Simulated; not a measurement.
# SnH4Cl2O2 — quadrupolar parameters

The cell is a Materials Project structure (computed, not necessarily an observed phase), atoms as given.

```cif
data_SnH4Cl2O2
_symmetry_space_group_name_H-M 'P2_1/c'
_symmetry_Int_Tables_number 14
_cell_length_a 9.2493
_cell_length_b 7.2235
_cell_length_c 8.9985
_cell_angle_alpha 90.000
_cell_angle_beta 114.213
_cell_angle_gamma 90.000
loop_
_atom_site_label
_atom_site_type_symbol
_atom_site_symmetry_multiplicity
_atom_site_Wyckoff_symbol
_atom_site_fract_x
_atom_site_fract_y
_atom_site_fract_z
Sn Sn 4 e 0.6201 0.2448 0.9654
H5 H 4 e 0.8984 0.4698 0.0944
H9 H 4 e 0.9503 0.2993 0.0148
H13 H 4 e 0.0095 0.2487 0.7948
H17 H 4 e 0.1564 0.2087 0.9620
Cl21 Cl 4 e 0.7172 0.0084 0.8156
Cl25 Cl 4 e 0.6924 0.9980 0.1963
O29 O 4 e 0.8935 0.3308 0.0862
O33 O 4 e 0.0677 0.2957 0.9077
```

One atom of each set is listed.

Level of theory: DFT, PBE, plane waves and PAW, scalar-relativistic, 420 eV cutoff, Γ-centred 3×3×3 k-points, Fermi–Dirac smearing 0.02 eV.

C_Q = eQV_zz/h, which is 24.18 MHz for Q = 1 b and V_zz = 10²¹ V/m²; η = (V_xx − V_yy)/V_zz.

2H: I = 1, Q = 2.858 mb; 37Cl: I = 3/2, Q = -63.93 mb; O-17: I = 5/2, Q = -25.58 mb. Q values from Pyykkö, Mol. Phys. 116, 1328 (2018).

Problem. What field gradients does the calculation give at each kind of site?

Solution. 

| site | atoms | first shell | V_zz (10²¹ V/m²) | η | C_Q (MHz) |
| --- | --- | --- | --- | --- | --- |
| Sn | 4 | 1 O at 2.39 Å, 2 Cl at 2.56–2.61 Å; also 2 Cl at 3.18–3.33 Å | -15.72 | 0.56 | – |
| H5 | 4 | 1 O at 1.01 Å; also 1 O at 1.72 Å | 2.72 | 0.09 | 0.188 |
| H9 | 4 | 1 O at 1.01 Å; also 1 O at 1.72 Å | 2.67 | 0.10 | 0.185 |
| H13 | 4 | 1 O at 0.99 Å; also 1 O at 1.83 Å | 3.15 | 0.12 | 0.218 |
| H17 | 4 | 1 O at 0.99 Å | 3.55 | 0.10 | 0.245 |
| Cl21 | 4 | 1 Sn at 2.56 Å; also 1 H at 2.43 Å | 10.76 | 0.43 | -16.6 |
| Cl25 | 4 | 1 Sn at 2.61 Å; also 2 Sn at 3.18–3.33 Å | 8.29 | 0.23 | -12.8 |
| O29 | 4 | 2 H at 1.01 Å, angle 105°; also 1 H at 1.83 Å, 1 Sn at 2.39 Å | -9.95 | 0.89 | 6.15 |
| O33 | 4 | 2 H at 0.99 Å, angle 106°; also 2 H at 1.72 Å | -12.84 | 0.84 | 7.94 |

At H5, H9, H13 and H17 V_zz points along its bond to O (within 3°) in each case. At Cl21 and Cl25 V_zz points along its bond to Sn (within 2°) in each case.

Sn has no stable isotope with a ground-state quadrupole moment in the table, so no C_Q is given.

The largest force is 0.4 eV/Å, so the atoms aren't at the calculated equilibrium and relaxing them would move these values. Without spin–orbit coupling (the program notes it for Sn) the gradients can shift by some per cent, and by up to a factor of two, as the program warns. The lattice is static: at room temperature water may turn and average the couplings of its hydrogen.

The run took 81 s of wall time (81 s of CPU time) and 1.1 GiB at its peak, on 1 thread of Arm Neoverse V2 (aarch64; 8 cores open to the job, memory cap 2.5 GiB, no GPU), a shared host with a load of 0.6 a core.
